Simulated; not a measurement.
**NaIn**

```
CELL_PARAMETERS angstrom
0.00000 3.66600 3.66600
3.66600 0.00000 3.66600
3.66600 3.66600 0.00000
ATOMIC_POSITIONS crystal
Na 0.00000 0.00000 0.00000
Na 0.25000 0.25000 0.25000
In 0.50000 0.50000 0.50000
In 0.75000 0.75000 0.75000
```

Atoms are numbered in the order listed.

The cell is COD entry 1538895, as deposited and not checked against the literature; nothing was relaxed.

No spin–orbit coupling, which matters for the heavy atoms here.

Levels of theory: DFT, PBEsol, all-electron LAPW, scalar-relativistic; DFT, PBEsol, PAW with the program's default frozen-core files, scalar-relativistic.

For LAPW: a Γ-centred 9×9×9 k mesh, Fermi–Dirac smearing of 0.08 eV, basis error target 1 meV/atom, no spin polarisation. PAW takes a cutoff of 420 eV at this cell (files made with PBE, cores remade for this functional). The runs share mesh, smearing and spin set-up. Values come from LAPW unless marked.

- Pressure at this cell: -0.18 GPa
- Band gap: none: bands cross the Fermi level, a metal
- Density of states at the Fermi level (0.2 eV bin): 0.66 states/eV per cell
- Löwdin charges (with 0.04 e of the cell spilling out of the atomic basis, so their sizes and signs hang on that basis): Na1 0.70, In3 -0.68 e
- Bader charges (from the PAW run): Na1 +0.74, In3 -0.74 e
- Volume per atom: 166.2 bohr³

Of two timed runs behind this (inputs of 4 atoms), the shorter needed 36 s of wall time and the longer 70 s, on one thread of Arm Neoverse V1. Launch command: `dft run input.yaml --threads 1 --pin off --max-ram 4096MiB --backend cpu --events-out ev --progress --plain --runs-dir out`. The hosts were shared, so the times are rough. The program was a development build.
